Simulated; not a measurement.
# Ga5CuSe8: properties at the relaxed cell, part 2 of 2

Aim: for Ga5CuSe8, see how the gap depends on the functional.

DFT PBE, scalar-relativistic, plane waves, PAW. The steps go on from the part before. Steps at another level of theory say so in their titles or inputs.

### 3 The same geometry with PBE with spin-orbit coupling

input.yaml

```yaml
crystal:
  lattice:
    - [5.5345495615, 0.0, 0.0]
    - [0.0, 5.5345495615, 0.0]
    - [0.0, 0.0, 11.3115847861]
  atoms:
    - { symbol: Ga, position: [0.0, 0.5, 0.2547719558] }
    - { symbol: Ga, position: [0.5, 0.0, 0.7452280442] }
    - { symbol: Ga, position: [0.0, 0.5, 0.7452280442] }
    - { symbol: Ga, position: [0.5, 0.0, 0.2547719558] }
    - { symbol: Ga, position: [0.0, 0.0, 0.0] }
    - { symbol: Cu, position: [0.5, 0.5, 0.5] }
    - { symbol: Se, position: [0.2660931828, 0.2660931828, 0.1159096173] }
    - { symbol: Se, position: [0.7339068172, 0.7339068172, 0.1159096173] }
    - { symbol: Se, position: [0.2660931828, 0.7339068172, 0.8840903827] }
    - { symbol: Se, position: [0.7339068172, 0.2660931828, 0.8840903827] }
    - { symbol: Se, position: [0.2404485853, 0.2404485853, 0.6184766928] }
    - { symbol: Se, position: [0.7595514147, 0.7595514147, 0.6184766928] }
    - { symbol: Se, position: [0.2404485853, 0.7595514147, 0.3815233072] }
    - { symbol: Se, position: [0.7595514147, 0.2404485853, 0.3815233072] }
basis:
  ecutwfc: 420
kpoints:
  mp_grid: { grid: [8, 8, 4] }
  band_path:
    path:
      - [[0.0, 0.0, 0.0], [0.0, 0.5, 0.0], [0.5, 0.5, 0.0], [0.0, 0.0, 0.0], [0.0, 0.0, 0.5], [0.0, 0.5, 0.5], [0.5, 0.5, 0.5], [0.0, 0.0, 0.5]]
      - [[0.0, 0.5, 0.0], [0.0, 0.5, 0.5]]
      - [[0.5, 0.5, 0.0], [0.5, 0.5, 0.5]]
    npoints: 10
hamiltonian:
  xc: pbe
scf:
  occupations: { method: gaussian, width: 0.02 }
output:
  forces: true
  stress: true
  eigenvalues: true
  populations: true
  dos: { projected: true, de: 0.02 }
  bader: false
magnetization:
  noncollinear: true
  spin_orbit: true
```

Command:

```bash
$ dft run input.yaml --threads 8 --pin off --max-ram 22528MiB --backend cpu --events-out ev --progress --plain --runs-dir out
```

Output:

```text
Warning: RAYON_NUM_THREADS=8 ignored (pool sized by the plan → 8); use --threads N
Engine: dft, x86_64-unknown-linux-gnu
Pseudopotentials: kind: paw_fr
Pseudopotential: Ga, paw_fr, valence charge 13, recommended cutoff 420 eV (normal), Ga.paw#standard-fr
Pseudopotential: Cu, paw_fr, valence charge 19, recommended cutoff 420 eV (normal), Cu.paw#standard-fr
Pseudopotential: Se, paw_fr, valence charge 16, recommended cutoff 420 eV (normal), Se.paw#standard-fr
Functional definition: PBE
  parameter kappa = 0.804
  parameter beta = 0.06672455060314922
  exchange = pbe_x(kappa = kappa, mu = beta*pi^2/3)
  correlation = pbe_c(beta = beta)
non-collinear run that drives no moment, with spin-orbit: no starting moment large enough to seed its density (crystal.atoms[].spin), no starting occupations that ask for one, no magnetisation constraint and no magnetic field, so the semilocal B_xc is pinned to zero
Crystal: 14 atoms, lattice volume = 346.488 Å³
Basis set: ecut = 420 eV, 6745 PW (Γ), exchange–correlation on 80×80×160 points (8 copies of the dense FFT grid, shifted against one another)
Bands: 256, of which v1, the nominal top of the filled ones, is band 212 counted from 1 (211 counted from 0)
Symmetry: 8 space group operations + 8 with time reversal
Magnetic group: BNS 111.252 (UNI 912), of the structure as read, at distance tolerance 7.0e-5 Å
k-points: 45 of 256 (time reversal used)
Projection manifold: j_resolved (fully-relativistic pseudo-atomic orbitals)
Non-local potential: Ga, projectors of the file, l = 0: 2, l = 1: 4, l = 2: 6, l = 3: 2
Non-local potential: Cu, projectors of the file, l = 0: 3, l = 1: 4, l = 2: 6, l = 3: 2
Non-local potential: Se, projectors of the file, l = 0: 2, l = 1: 4, l = 2: 6, l = 3: 2
PAW form: soft (Blöchl's): semilocal exchange-correlation on the pseudo side does not see the compensation charge
PAW one-centre angular grid: Ga, 590 points (default); XC on 64 Gauss nodes
PAW one-centre angular grid: Cu, 590 points (default); XC on 64 Gauss nodes
PAW one-centre angular grid: Se, 590 points (default); XC on 96 Gauss nodes
Initial density: superposition of atomic densities (chi_scale 0.1, normalization cell, long waves kept (reshape's long-wave potential 0.09 eV rms))
Initial wavefunctions: pseudopotential atomic-orbital guess
Functional: x = pbe(κ = 0.804, μ = 0.2195149727645171), c = pbe(β = 0.06672455060314922)
SCF iter   1: F=—  HF=-69305.678035 eV  |F-HF|=—  |Δ(HF+E_count)|=         —  Δρ=5.21e-2  dr2=1.01e1  dr2_m=0.00e0 (ungated)  ethr=3.10e-3  |M|=0.00e0 ∫|m|=0.00e0 μB  |m|>n=0.0e0 m-floor=0.0e0 τ_xc=0.0e0  β_m=0.30  ⟨swp⟩=5.6  Hψ=47053  notcnv=0  defer=593
preconditioner: auto → Resta (q_TF=auto, 2.514 Å⁻¹)  ε∞=3.4  [insulator: Δε(μ)=0.574 eV  Ē_g=14.449 eV  σ=0.020 eV  W_gap=1.00  n_scr=84 (ndim 8)  ℏωp=22.2 eV  f_vac=0.031  D(μ)=0.00/eV (n_scr^D=0)  ε∞_Penn≈3.4]
spin=Noncollinear: Resta preconditioning applied to the charge; magnetization (m_x, m_y, m_z) channels mix plain (no charge-response kernel on spin).
SCF iter   2: F=—  HF=-69303.748302 eV  |F-HF|=—  |Δ(HF+E_count)|=    1.93e0  Δρ=3.15e-2  dr2=2.87e0  dr2_m=0.00e0 (ungated)  ethr=3.10e-3  |M|=0.00e0 ∫|m|=0.00e0 μB  |m|>n=0.0e0 m-floor=0.0e0 τ_xc=0.0e0  β_m=0.40  ⟨swp⟩=2.0  Hψ=14828  notcnv=0  defer=1676
SCF iter   3: F=—  HF=-69303.059367 eV  |F-HF|=—  |Δ(HF+E_count)|=   6.89e-1  Δρ=1.92e-2  dr2=1.14e0  dr2_m=0.00e0 (ungated)  ethr=1.35e-3  |M|=0.00e0 ∫|m|=0.00e0 μB  |m|>n=0.0e0 m-floor=0.0e0 τ_xc=0.0e0  β_m=0.41  ⟨swp⟩=2.0  Hψ=20298  notcnv=0  defer=1676
SCF iter   4: F=—  HF=-69302.784204 eV  |F-HF|=—  |Δ(HF+E_count)|=   2.75e-1  Δρ=1.17e-2  dr2=3.53e-1  dr2_m=0.00e0 (ungated)  ethr=5.36e-4  |M|=0.00e0 ∫|m|=0.00e0 μB  |m|>n=0.0e0 m-floor=0.0e0 τ_xc=0.0e0  β_m=0.44  ⟨swp⟩=2.1  Hψ=22459  notcnv=0  defer=1668
SCF iter   5: F=—  HF=-69302.758291 eV  |F-HF|=—  |Δ(HF+E_count)|=   2.59e-2  Δρ=2.62e-3  dr2=2.61e-2  dr2_m=0.00e0 (ungated)  ethr=1.66e-4  |M|=0.00e0 ∫|m|=0.00e0 μB  |m|>n=0.0e0 m-floor=0.0e0 τ_xc=0.0e0  β_m=0.58  ⟨swp⟩=2.0  Hψ=12928  notcnv=0  defer=1666
SCF iter   6: F=—  HF=-69302.765148 eV  |F-HF|=—  |Δ(HF+E_count)|=   6.86e-3  Δρ=9.78e-4  dr2=3.83e-3  dr2_m=0.00e0 (ungated)  ethr=1.23e-5  |M|=0.00e0 ∫|m|=0.00e0 μB  |m|>n=0.0e0 m-floor=0.0e0 τ_xc=0.0e0  β_m=0.74  ⟨swp⟩=2.4  Hψ=15983  notcnv=0  defer=1666
SCF iter   7: F=—  HF=-69302.767881 eV  |F-HF|=—  |Δ(HF+E_count)|=   2.73e-3  Δρ=4.21e-4  dr2=1.15e-3  dr2_m=0.00e0 (ungated)  ethr=1.81e-6  |M|=0.00e0 ∫|m|=0.00e0 μB  |m|>n=0.0e0 m-floor=0.0e0 τ_xc=0.0e0  β_m=0.73  ⟨swp⟩=2.0  Hψ=15728  notcnv=0  defer=1666
SCF iter   8: F=—  HF=-69302.768204 eV  |F-HF|=—  |Δ(HF+E_count)|=   3.23e-4  Δρ=3.77e-4  dr2=4.01e-4  dr2_m=0.00e0 (ungated)  ethr=5.43e-7  |M|=0.00e0 ∫|m|=0.00e0 μB  |m|>n=0.0e0 m-floor=0.0e0 τ_xc=0.0e0  β_m=0.74  ⟨swp⟩=2.0  Hψ=15434  notcnv=0  defer=1666
SCF iter   9: F=—  HF=-69302.768237 eV  |F-HF|=—  |Δ(HF+E_count)|=   3.30e-5  Δρ=7.79e-5  dr2=2.46e-5  dr2_m=0.00e0 (ungated)  ethr=1.89e-7  |M|=0.00e0 ∫|m|=0.00e0 μB  |m|>n=0.0e0 m-floor=0.0e0 τ_xc=0.0e0  β_m=0.80  ⟨swp⟩=2.2  Hψ=14203  notcnv=0  defer=1666
SCF iter  10: F=—  HF=-69302.768108 eV  |F-HF|=—  |Δ(HF+E_count)|=   1.29e-4  Δρ=5.84e-5  dr2=1.09e-5  dr2_m=0.00e0 (ungated)  ethr=1.16e-8  |M|=0.00e0 ∫|m|=0.00e0 μB  |m|>n=0.0e0 m-floor=0.0e0 τ_xc=0.0e0  β_m=0.82  ⟨swp⟩=2.0  Hψ=18443  notcnv=0  defer=1666
SCF iter  11: F=—  HF=-69302.768109 eV  |F-HF|=—  |Δ(HF+E_count)|=   6.64e-9  Δρ=2.51e-5  dr2=1.58e-6  dr2_m=0.00e0 (ungated)  ethr=5.13e-9  |M|=0.00e0 ∫|m|=0.00e0 μB  |m|>n=0.0e0 m-floor=0.0e0 τ_xc=0.0e0  β_m=0.67  ⟨swp⟩=2.0  Hψ=14233  notcnv=0  defer=1666
SCF iter  12: F=-69302.768108 eV  HF=-69302.768108 eV  |F-HF|=7.42e-8  |Δ(HF+E_count)|=   3.70e-7  Δρ=4.29e-6  dr2=7.64e-8  dr2_m=0.00e0 (ungated)  ethr=4.72e-11  |M|=0.00e0 ∫|m|=0.00e0 μB  |m|>n=0.0e0 m-floor=0.0e0 τ_xc=0.0e0  ⟨swp⟩=9.5  Hψ=64132  notcnv=0
SCF 1 converged in 12 iterations: F = -69302.768108 eV  dr2 = 7.64e-8
NSCF: frozen V_eff on 93 k-points
SCF converged after 12 iterations
Magnetization: |M| = 0.0000 μB,  M = (+0.0000, +0.0000, +0.0000) μB
Absolute magnetization: 0.0000 μB (∫|m|)
  site 0: m = (+0.0000, +0.0000, +0.0000) μB, |m| = 0.0000 μB  (R = 1.00 Å)
  site 1: m = (+0.0000, +0.0000, +0.0000) μB, |m| = 0.0000 μB  (R = 1.00 Å)
  site 2: m = (+0.0000, +0.0000, +0.0000) μB, |m| = 0.0000 μB  (R = 1.00 Å)
  site 3: m = (+0.0000, +0.0000, +0.0000) μB, |m| = 0.0000 μB  (R = 1.00 Å)
  site 4: m = (+0.0000, +0.0000, +0.0000) μB, |m| = 0.0000 μB  (R = 1.02 Å)
  site 5: m = (+0.0000, +0.0000, +0.0000) μB, |m| = 0.0000 μB  (R = 1.00 Å)
  site 6: m = (+0.0000, +0.0000, +0.0000) μB, |m| = 0.0000 μB  (R = 1.02 Å)
  site 7: m = (+0.0000, +0.0000, +0.0000) μB, |m| = 0.0000 μB  (R = 1.02 Å)
  site 8: m = (+0.0000, +0.0000, +0.0000) μB, |m| = 0.0000 μB  (R = 1.02 Å)
  site 9: m = (+0.0000, +0.0000, +0.0000) μB, |m| = 0.0000 μB  (R = 1.02 Å)
  site 10: m = (+0.0000, +0.0000, +0.0000) μB, |m| = 0.0000 μB  (R = 1.00 Å)
  site 11: m = (+0.0000, +0.0000, +0.0000) μB, |m| = 0.0000 μB  (R = 1.00 Å)
  site 12: m = (+0.0000, +0.0000, +0.0000) μB, |m| = 0.0000 μB  (R = 1.00 Å)
  site 13: m = (+0.0000, +0.0000, +0.0000) μB, |m| = 0.0000 μB  (R = 1.00 Å)
Free energy (F): -69302.768108 eV
Harris-Foulkes:  -69302.768108 eV  (|F-HF|=7.42e-8)
Internal energy: -69302.768108 eV  (E = F + TS)
E sigma→0 (E₀):  -69302.768108 eV
Fermi energy:    7.440358 eV
--- Per-component energies (eV) ---
  E_band       = -4061.453263
  E_kinetic    = 1819.790046
  E_local      = -36909.842721  (includes V_loc(G=0)·N_el)
  E_nonlocal   = -2235.617895
  E_hartree    = 17615.825976
  E_xc         = -1262.562975
  E_vxc        = -1182.820310  (∫ρ·V_xc dr)
  E_paw        = -26916.821007  (= ΣΔE_a)
  E_vpaw       = -784.613371  (= ΣTr[D̂ρ^β])
  E_aug_tail   = -0.004887  (compensation charges beyond the density's cutoff)
  E_ewald      = -21413.534646
  E_smearing   = -0.000000  (= −TS)
  E_closure    = -0.000000  (closes the sum)
  Σ components = -69302.768108   (vs F -69302.768108, Δ=0.00e0)
--- Forces (eV/Å), atoms counted from 1 ---
  atom   1  Ga     0.00000000    -0.00000000    -0.00217771
  atom   2  Ga     0.00000000     0.00000000     0.00217771
  atom   3  Ga     0.00000000     0.00000000     0.00217771
  atom   4  Ga     0.00000000    -0.00000000    -0.00217771
  atom   5  Ga     0.00000000     0.00000000     0.00000000
  atom   6  Cu     0.00000000     0.00000000     0.00000000
  atom   7  Se     0.00111166     0.00111166     0.00008613
  atom   8  Se    -0.00111166    -0.00111166     0.00008613
  atom   9  Se     0.00111166    -0.00111166    -0.00008613
  atom  10  Se    -0.00111166     0.00111166    -0.00008613
  atom  11  Se     0.00013221     0.00013221    -0.00378021
  atom  12  Se    -0.00013221    -0.00013221    -0.00378021
  atom  13  Se     0.00013221    -0.00013221     0.00378021
  atom  14  Se    -0.00013221     0.00013221     0.00378021
  max |Σ_I F_I| component: 1.19e-17 eV/Å
--- Stress (GPa, compression-positive) ---
        0.017675       0.000000       0.000000
        0.000000       0.017675       0.000000
        0.000000       0.000000       0.021821
  P = ⅓ Tr σ = 0.0191 GPa (0.191 kbar)
--- Band table (eV; the first three rows and the last of 45) ---
  k-point 0: bands = ["-104.0174", "-104.0174", "-63.1693", "-63.1693", "-60.6062", "-60.6062", "-60.5506", "-60.5506", "-41.1961", "-41.1961", "-41.1961", "-41.1961", "-41.1960", "-41.1960", "-41.1960", "-41.1960", "-41.1264", "-41.1264", "-41.1264", "-41.1264", "-41.1264", "-41.1264", "-41.1263", "-41.1263", "-40.7148", "-40.7148", "-40.7148", "-40.7148", "-40.7147", "-40.7147", "-40.7147", "-40.7147", "-40.6033", "-40.6033", "-40.6033", "-40.6033", "-40.6033", "-40.6033", "-40.6032", "-40.6032", "-40.3164", "-40.3164", "-40.3164", "-40.3164", "-40.3163", "-40.3163", "-40.3161", "-40.3161", "-40.2580", "-40.2580", "-40.2580", "-40.2580", "-40.2579", "-40.2579", "-40.2578", "-40.2578", "-40.2262", "-40.2262", "-40.2262", "-40.2262", "-40.2261", "-40.2261", "-40.2259", "-40.2259", "-39.8417", "-39.8417", "-39.8417", "-39.8417", "-39.8416", "-39.8416", "-39.8414", "-39.8414", "-39.7504", "-39.7504", "-39.7504", "-39.7504", "-39.7503", "-39.7503", "-39.7502", "-39.7502", "-39.6976", "-39.6976", "-39.6976", "-39.6976", "-39.6975", "-39.6975", "-39.6973", "-39.6973", "-8.5297", "-8.5297", "-8.5090", "-8.5090", "-8.2888", "-8.2888", "-8.2726", "-8.2726", "-8.2527", "-8.2527", "-8.2478", "-8.2478", "-8.2146", "-8.2146", "-8.2111", "-8.2111", "-8.2046", "-8.2046", "-8.2039", "-8.2039", "-8.0951", "-8.0951", "-8.0362", "-8.0362", "-8.0131", "-8.0131", "-7.8372", "-7.8372", "-7.8366", "-7.8366", "-7.8225", "-7.8225", "-7.8104", "-7.8104", "-7.7688", "-7.7688", "-7.7676", "-7.7676", "-7.7409", "-7.7409", "-7.7381", "-7.7381", "-7.7234", "-7.7234", "-7.7217", "-7.7217", "-7.7072", "-7.7072", "-7.7071", "-7.7071", "-6.9881", "-6.9881", "-6.3690", "-6.3690", "-5.9060", "-5.9060", "-5.4441", "-5.4441", "-5.4407", "-5.4407", "-5.2793", "-5.2793", "-5.0063", "-5.0063", "-5.0057", "-5.0057", "-0.0068", "-0.0068", "0.1111", "0.1111", "0.2268", "0.2268", "1.7893", "1.7893", "2.0152", "2.0152", "2.6663", "2.6663", "3.3614", "3.3614", "3.3695", "3.3695", "3.4988", "3.4988", "3.6574", "3.6574", "3.7505", "3.7505", "4.1029", "4.1029", "4.1043", "4.1043", "4.2122", "4.2122", "4.2623", "4.2623", "4.3752", "4.3752", "4.6151", "4.6151", "4.6932", "4.6932", "4.7975", "4.7975", "5.3212", "5.3212", "5.4280", "5.4280", "5.5696", "5.5696", "5.6786", "5.6786", "5.7252", "5.7252", "5.7554", "5.7554", "5.9316", "5.9316", "6.8749", "6.8749", "7.1463", "7.1463", "7.2144", "7.2144", "7.6123", "7.6123", "8.4629", "8.4629", "8.6694", "8.6694", "9.0369", "9.0369", "9.2071", "9.2071", "9.2292", "9.2292", "9.4465", "9.4465", "9.5545", "9.5545", "10.3640", "10.3640", "11.0055", "11.0055", "11.1410", "11.1410", "11.4657", "11.4657", "11.4936", "11.4936", "11.7913", "11.7913", "11.8847", "11.8847", "12.9354", "12.9354", "12.9880", "12.9880", "13.3835", "13.3835", "13.3958", "13.3958", "13.5423", "13.5423", "13.7484", "13.7484", "13.7706", "13.7706"]
[... 3 lines left out ...]
--- Löwdin populations: 14 sites ---
  site symbol       q [e]
     0     Ga     12.8064
     1     Ga     12.8064
     2     Ga     12.8064
     3     Ga     12.8064
     4     Ga     12.8046
     5     Cu     18.4129
     6     Se     16.0620
     7     Se     16.0620
     8     Se     16.0620
     9     Se     16.0620
    10     Se     16.1913
    11     Se     16.1913
    12     Se     16.1913
    13     Se     16.1913
  spilling = 0.002562 (of n_electrons = 212.000000)
```

It took 5.8 min on 8 threads of Intel Xeon 6975P-C (Granite Rapids), shared host; peak memory 16 GiB.

Per atom:

```csv
atom,Löwdin electrons
Ga1,12.81
Ga2,12.81
Ga3,12.81
Ga4,12.81
Ga5,12.80
Cu6,18.41
Se7,16.06
Se8,16.06
Se9,16.06
Se10,16.06
Se11,16.19
Se12,16.19
Se13,16.19
Se14,16.19
```

The Löwdin counts miss 0.54 of the 212 electrons, which the atomic orbitals do not span, so they are no charges.

bands.tsv at the labelled points (eV, zero at the valence-band top; the bands nearest the gap):

| point | band 209 | band 210 | band 211 | band 212 | band 213 | band 214 | band 215 | band 216 |
| --- | --- | --- | --- | --- | --- | --- | --- | --- |
| Γ | -0.12 | -0.12 | -0.05 | -0.05 | 0.34 | 0.34 | 1.19 | 1.19 |
| X | -0.62 | -0.62 | -0.54 | -0.54 | 1.86 | 1.86 | 2.25 | 2.25 |
| M | -0.10 | -0.10 | -0.06 | -0.06 | 0.67 | 0.67 | 0.69 | 0.69 |
| Γ | -0.12 | -0.12 | -0.05 | -0.05 | 0.34 | 0.34 | 1.19 | 1.19 |
| Z | -0.20 | -0.20 | -0.17 | -0.17 | 1.16 | 1.16 | 1.38 | 1.38 |
| R | -0.64 | -0.64 | -0.57 | -0.57 | 2.07 | 2.07 | 2.40 | 2.40 |
| A | -0.02 | -0.02 | 0.00 | 0.00 | 1.37 | 1.37 | 1.39 | 1.39 |
| Z | -0.20 | -0.20 | -0.17 | -0.17 | 1.16 | 1.16 | 1.38 | 1.38 |
| X | -0.62 | -0.62 | -0.54 | -0.54 | 1.86 | 1.86 | 2.25 | 2.25 |
| R | -0.64 | -0.64 | -0.57 | -0.57 | 2.07 | 2.07 | 2.40 | 2.40 |
| M | -0.10 | -0.10 | -0.06 | -0.06 | 0.67 | 0.67 | 0.69 | 0.69 |
| A | -0.02 | -0.02 | 0.00 | 0.00 | 1.37 | 1.37 | 1.39 | 1.39 |

Highest filled and lowest empty level along the path:

```
distance (1/Å)  highest filled (eV)  lowest empty (eV)
          0.00                -0.05               0.34
          0.23                -0.28               1.23
          0.45                -0.53               1.78
          0.68                -0.47               1.84
          0.91                -0.19               1.23
          1.14                -0.06               0.67
          1.46                -0.06               1.31
          1.78                -0.09               0.86
          1.99                -0.06               0.43
          2.10                -0.12               0.84
          2.22                -0.17               1.16
          2.44                -0.22               1.48
          2.67                -0.49               1.94
          2.90                -0.52               1.94
          3.12                -0.20               1.47
          3.35                 0.00               1.37
          3.67                -0.07               1.21
          3.99                -0.17               1.30
          4.18                -0.54               1.86
          4.29                -0.55               1.94
          4.40                -0.57               2.05
          4.49                -0.05               0.71
          4.60                -0.01               1.00
          4.71                 0.00               1.37
```

States per cell in windows of 1 eV, from dos.tsv and pdos.tsv (zero at the valence-band top):

```
from  to  total  Ga 4s  Ga 4p  Cu 3d  Se 4p
  -7  -6   5.67   2.41   0.27   0.02   2.56
  -6  -5   2.24   0.74   0.07   0.02   1.08
  -5  -4   5.82   0.08   1.44   0.08   3.87
  -4  -3  11.67   0.18   2.20   0.59   8.26
  -3  -2  13.86   0.10   1.41   2.23   9.71
  -2  -1  10.16   0.10   0.51   3.79   5.45
  -1   0   6.43   0.09   0.20   3.00   2.93
   0   1   0.19   0.05   0.02   0.02   0.08
   1   2   5.73   1.89   0.74   0.06   2.37
   2   3   5.96   1.38   1.60   0.04   2.08
   3   4   6.46   0.22   3.38   0.02   1.30
   4   5   9.76   0.19   5.23   0.02   2.01
   5   6   9.37   0.12   4.43   0.01   1.83
```

A further 156 or so states lie below the table's range.

### 4 The levels side by side

```csv
level,gap (eV),pressure (GPa),CPU time,against the first
PBE,0.35,0.0,10 min,× 1
r2SCAN,0.65,-2.3,16 min,× 1.6
PBE with spin-orbit coupling,0.34,0.0,46 min,× 4.6
```

All at the geometry relaxed with the first. The spin-orbit run may use another mesh or path, so its gap and time are not quite like for like.

### 5 Outcome

The summary covers parts 1 to 2.

| quantity | value |
| --- | --- |
| gap (r2SCAN) | 0.65 eV, indirect on the path |
| gap (PBE with spin-orbit coupling) | 0.34 eV, indirect on the path |

**Reading.** The gap runs from 0.34 eV with PBE with spin-orbit coupling to 0.65 eV with r2SCAN. Spin-orbit coupling moves it by -0.01 eV. At this fixed cell r2SCAN gives -2.3 GPa, so it would relax to a smaller volume. PBE with spin-orbit coupling cost 4.6 times the CPU time of PBE on a shared host.
